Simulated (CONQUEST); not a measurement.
Runs of CONQUEST 1.3 on SnAs. The structure is cubic, space group Fm-3m (No. 225). The conventional cell has a = 5.681 Å, b = 5.681 Å, c = 5.681 Å, α = 90.00°, β = 90.00°, γ = 90.00°. Sn (site symmetry m-3m) is surrounded by 6 As at 2.84 Å. As (site symmetry m-3m) has 6 Sn at 2.84 Å as nearest neighbours. 

```tsv
potentials or basis	cell	gap on the mesh (eV)	pressure (GPa)	largest force (eV/Å)
PseudoDojo NC PBE, DZ, grid cutoff 120 Ha	atoms moved at random, drawn with an rms of 0.05 Å	none	8.0	0.12
PseudoDojo NC PBE, SZP, grid cutoff 120 Ha	as given	none	7.1	-
PseudoDojo NC PBE, SZ, grid cutoff 120 Ha	atoms moved at random, drawn with an rms of 0.05 Å	none	12.9	0.17
PseudoDojo NC PBE, DZP, grid cutoff 120 Ha	atoms moved at random, drawn with an rms of 0.05 Å	none	5.8	0.11
PseudoDojo NC PBE, SZ, grid cutoff 120 Ha	as given	none	(a)	-
PseudoDojo NC PBE, SZP, grid cutoff 120 Ha	atoms moved at random, drawn with an rms of 0.05 Å	none	7.1	0.17
PseudoDojo NC PBE, DZ, grid cutoff 120 Ha	as given	none	8.1	-
PseudoDojo NC PBE, DZP, grid cutoff 120 Ha	as given	none	5.9	-
```

Alike in all rows: task single point; level PBE; no spin polarisation; k mesh 7 × 7 × 5; smearing fermi-dirac 0.05 eV.

Problem. Fill in the values left out.

Solution. (a) 13.0.

Caveats: the basis of atomic orbitals isn't converged, which shifts pressures, moduli and gaps; the atomic basis is small (some runs); the box holds several primitive cells, so bands are folded and the points are those of the box's own zone (some runs); the run breaks the cell's symmetry a little (some runs).

A k mesh can miss the band edges, and the runs leave out spin-orbit coupling on As, Sn.

A gap of «none» marks a metal or a gap under the smearing width.

Time and hardware: 8 timed runs behind this (PBE single point) needed 16 to 49 s of wall time each (median 30 s), on one thread of Intel Xeon Platinum 8488C (Sapphire Rapids). Launch command: `OMP_NUM_THREADS=1 Conquest`. The hosts were shared with other jobs.
